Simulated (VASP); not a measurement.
Here is a VASP 6.6.1 calculation.

File INCAR:

```
SYSTEM = Ti2AlN
PREC     = Accurate       ! precision mode
ENCUT    = 520            ! plane-wave cutoff, eV
EDIFF    = 1E-7           ! SCF threshold, eV
ISMEAR   = 1              ! smearing method
SIGMA    = 0.1            ! smearing width, eV
LREAL    = .False.        ! projectors in reciprocal space
LASPH    = .True.         ! aspherical terms in the spheres
NELM     = 80             ! most SCF steps
ALGO     = Normal         ! electronic algorithm
ISIF     = 2              ! what is computed and relaxed
LWAVE    = .False.        ! write WAVECAR
LCHARG   = .False.        ! write CHGCAR
LMAXMIX  = 4              ! l up to which the mixer works
GGA      = PE             ! functional
KPAR     = 2
```

The input KPOINTS:

```
Automatic mesh
0
Gamma
  15 15 3
  0 0 0
```

The input POSCAR:

```
Ti2AlN                                  
1.0
    2.9660589519      0.0000000000      0.0000000000
   -1.4830294760      2.5686824015      0.0000000000
    0.0000000000      0.0000000000     13.5253190012
  Ti              Al              N             
     4     2     2
Direct
     0.3333333300000021    0.6666666699999979    0.0850772699067275
     0.6666666699999979    0.3333333300000021    0.5850772699067275
     0.6666666699999979    0.3333333300000021    0.9149227300932725
     0.3333333300000021    0.6666666699999979    0.4149227300932725
     0.3333333300000021    0.6666666699999979    0.7500000000000000
     0.6666666699999979    0.3333333300000021    0.2500000000000000
     0.0000000000000000    1.0000000000000000    0.0000000000000000
     0.0000000000000000    1.0000000000000000    0.5000000000000000
```

The input KPOINTS_OPT:

```
explicit points
213
Reciprocal
 0.0000000000  0.0000000000  0.0000000000 1
 0.0357142857  0.0000000000  0.0000000000 1
 0.0714285714  0.0000000000  0.0000000000 1
 0.1071428571  0.0000000000  0.0000000000 1
 0.1428571429  0.0000000000  0.0000000000 1
 0.1785714286  0.0000000000  0.0000000000 1
[... 205 lines left out ...]
 0.5000000000  0.0000000000  0.0758936900 1
 0.5000000000  0.0000000000 -0.0758936900 1
```

Potentials or basis: VASP PAW PBE potentials, release 64 (Ti_sv, Al, N).

Command:

```bash
$ cat potpaw_PBE.64/Ti_sv/POTCAR potpaw_PBE.64/Al/POTCAR potpaw_PBE.64/N/POTCAR > POTCAR
$ mpirun -np 2 vasp_std > vasp.out
```

(1) Estimate the pressure.

(2) Predict the band gap along the path.

(3) Estimate the largest force.

## Answers

(1) 5.3 GPa.

(2) none (metal or under the smearing width).

(3) 0.332 eV/Å.

The PBE band structure behind this (8 atoms in its input) took 5.7 min of wall time on 2 MPI ranks of Intel Xeon Platinum 8488C (Sapphire Rapids). The host was shared with other jobs, which can slow a run.
